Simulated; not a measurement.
Computed with an electronic-structure code, not measured. Plane-wave DFT: an element X is put into a periodic supercell of the crystal below and the atoms relax. X is one of the candidates, and is told by the neutral defect's formation energy over the elements (uncorrected), its moments where the run had spin, and its relaxed neighbours, eight at most.

```
cell
1.0
     6.1387   -1.5237    0.0036
     6.1387    1.5237    0.0036
    -1.3804    0.0000    5.6442
Ga O
4 6
Direct
  0.3413 0.3413 0.6854
  0.6587 0.6587 0.3146
  0.9095 0.9095 0.2046
  0.0905 0.0905 0.7954
  0.5038 0.5038 0.7441
  0.4962 0.4962 0.2559
  0.8268 0.8268 0.4372
  0.1732 0.1732 0.5628
  0.1653 0.1653 0.1096
  0.8347 0.8347 0.8904
```

| quantity | value |
| --- | --- |
| host atoms in supercell | 40 |
| functional | PBEsol |
| wave cutoff | 420 eV |
| k mesh | 2, 2, 2 |
| k shift | 0.5, 0.5, 0.5 mesh steps |
| gaussian smearing | 0.02 eV |
| start displacement | 0 angstrom |
| electrons started on | no chosen atoms |
| candidate elements | Na, Sc, Sr, Y, In, Pb |
| found formation energy | -3.968 eV |
| found largest move from host sites | 0.11 angstrom |

```csv
supercell vector,supercell times a (host cell vectors),supercell times b (host cell vectors),supercell times c (host cell vectors)
A,1,0,1
B,-1,2,0
C,-2,2,1
```

| change element | change kind | change place a (host cell vectors) | change place b (host cell vectors) | change place c (host cell vectors) |
| --- | --- | --- | --- | --- |
| X | on Ga | -1.6587 | 3.3413 | 1.6854 |

```tsv
found neighbour element	found neighbour distance (angstrom)
O	2.02
O	2.023
O	2.025
O	2.124
O	2.167
O	2.169
```

Problem. Which element is X?

Solution. Sc.

Caveats: the supercell is small.

Cost: 4 timed runs behind this (inputs of 10 to 40 atoms) needed 12 s to 1.7 min of wall time each, on 8 threads of Arm Neoverse N1. Among them: PBEsol single point (40 atoms), 12 s; PBEsol cell relaxation (10 atoms), 31 s; PBEsol relaxation (40 atoms), 1.7 min. Launch command: `dft run input.yaml --threads 8 --pin off --max-ram 16384MiB --backend cpu --events-out ev --progress --plain --runs-dir out`. Each time covers all that its run computed. The machines were shared with other jobs. The program was a development build.
